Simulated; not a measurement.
## Clamped-ion strain scan in YB2Pd2C

Theory: DFT PBE, scalar-relativistic, plane waves, PAW. The runs took a 420 eV cutoff, a Γ-centred 18×18×18 mesh and Gaussian smearing (0.15 eV). No spin polarisation. Energies are free energies at this smearing, counted from the undisturbed cell; pressure is positive in compression.

The undisturbed cell (relaxed at this level; it needn't be the usual structure):

```yaml
crystal:
  lattice:
    - [-1.88807, 1.88807, 5.38928]
    - [1.88807, -1.88807, 5.38928]
    - [1.88807, 1.88807, -5.38928]
  atoms:
    - { symbol: Y, position: [0.50000, 0.50000, 0.00000] }
    - { symbol: B, position: [0.13682, 0.13682, 0.00000] }
    - { symbol: B, position: [0.86318, 0.86318, 0.00000] }
    - { symbol: Pd, position: [0.75000, 0.25000, 0.50000] }
    - { symbol: Pd, position: [0.25000, 0.75000, 0.50000] }
    - { symbol: C, position: [0.00000, 0.00000, 0.00000] }
```

The cell is strained by ε times the Voigt pattern (0, 0, 1, 0, 0, 0) (xx, yy, zz, yz, xz, xy; engineering shear) with fractional coordinates fixed. The cell is metallic on the mesh throughout.

| ε | ΔE (meV/atom) | stress summed along the pattern (GPa, tension positive) | pressure (GPa) |
| --- | --- | --- | --- |
| -0.0200 | 6.7 | -8.66 | 4.5 |
| -0.0150 | 3.7 | -6.38 | 3.3 |
| -0.0100 | 1.6 | -4.17 | 2.2 |
| 0.0000 | 0.0 | 0.04 | 0.0 |
| 0.0050 | 0.4 | 2.04 | -1.0 |
| 0.0100 | 1.6 | 3.98 | -2.0 |
| 0.0150 | 3.6 | 5.85 | -2.9 |
| 0.0200 | 6.3 | 7.67 | -3.9 |

Cost: 8 runs of about 8.3 core-minutes in all, on Arm Neoverse V1 (shared hosts).